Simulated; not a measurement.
## An elastic constant from a strain scan in AlGaN2

The calculation used an electronic-structure code, DFT LDA, scalar-relativistic, plane waves, PAW. Settings: plane waves to 420 eV, k-mesh 12×12×6 (Γ-centred), Gaussian smearing 0.05 eV. No spin polarisation. Energies are free energies at this smearing, counted from the undisturbed cell; pressure is positive in compression.

The undisturbed cell (relaxed at this level; it needn't be the usual structure):

```
Al Ga N
1.0
     3.11940    0.00000    0.00000
    -1.55970    2.70148    0.00000
     0.00000    0.00000    5.05209
Al Ga N
1 1 2
Cartesian
  3.1194 0.0000 5.0496
  1.5597 0.9005 2.5119
  1.5597 0.9005 0.5701
  3.1194 0.0000 3.1668
```

The cell is strained by ε times the Voigt pattern (0, 0, 0, 0, 1, 0) (xx, yy, zz, yz, xz, xy; engineering shear) with fractional coordinates fixed. The cell holds 4 atoms in V0 = 42.57 Å³. The stress column is τ = (1/V0) dE/dε, got from the stress tensor σ (compression positive) at each point as −det(1 + εP) σ : P(1 + εP)⁻¹, with P the pattern as a tensor.

| ε | ΔE (meV/atom) | τ (GPa) |
| --- | --- | --- |
| -0.0350 | 4.862 | -4.192 |
| -0.0300 | 3.565 | -3.593 |
| -0.0250 | 2.475 | -2.994 |
| -0.0200 | 1.579 | -2.395 |
| -0.0100 | 0.381 | -1.198 |
| 0.0000 | 0.000 | 0.000 |
| 0.0100 | 0.381 | 1.198 |
| 0.0200 | 1.579 | 2.395 |
| 0.0250 | 2.475 | 2.994 |
| 0.0300 | 3.565 | 3.593 |
| 0.0350 | 4.862 | 4.192 |
| 0.0400 | ? | ? |

**Question.** Which combination of elastic constants does this scan measure, and how large is it?

**Answer.** For small ε, τ = τ0 + Kε with K = pᵀCp, which for this pattern is C55 in the Cartesian frame shown. The parabola through τ at ε = -0.0100, 0 and 0.0100 has slope K = 120 GPa at zero. The energies per cell, E = NΔE, of the same two points give K = 2[E(ε₊)/ε₊ − E(ε₋)/ε₋]/[(ε₊ − ε₋)V0] = 115 GPa, in agreement. These are clamped-ion values.

**Question.** Predict the withheld row at ε = 0.0400 from the harmonic law, and compare.

**Answer.** ΔE = V0(τ0 ε + Kε²/2)/N = 6.366 meV/atom and τ = 4.79 GPa. The calculation gives 6.357 meV/atom and 4.79 GPa, a miss of 0.01 meV/atom at most, so the harmonic law still holds here.

Forces appear on the atoms along this scan, and letting them relax would lower the energy and soften the response.

Time and hardware: 7 of the runs behind this (LDA single point; inputs of 4 atoms) took 6.2 s to 2 min of wall time each (median 80 s), on 1 to 2 threads of AMD EPYC (Zen 3) or Intel Xeon at 2.5 GHz (Skylake/Cascade Lake). Launch command of the longest: `dft run input.yaml --threads 1 --pin off --max-ram 2560MiB --backend cpu --events-out ev --progress --plain --runs-dir out`. The hosts were shared with other jobs. The program was a development build.
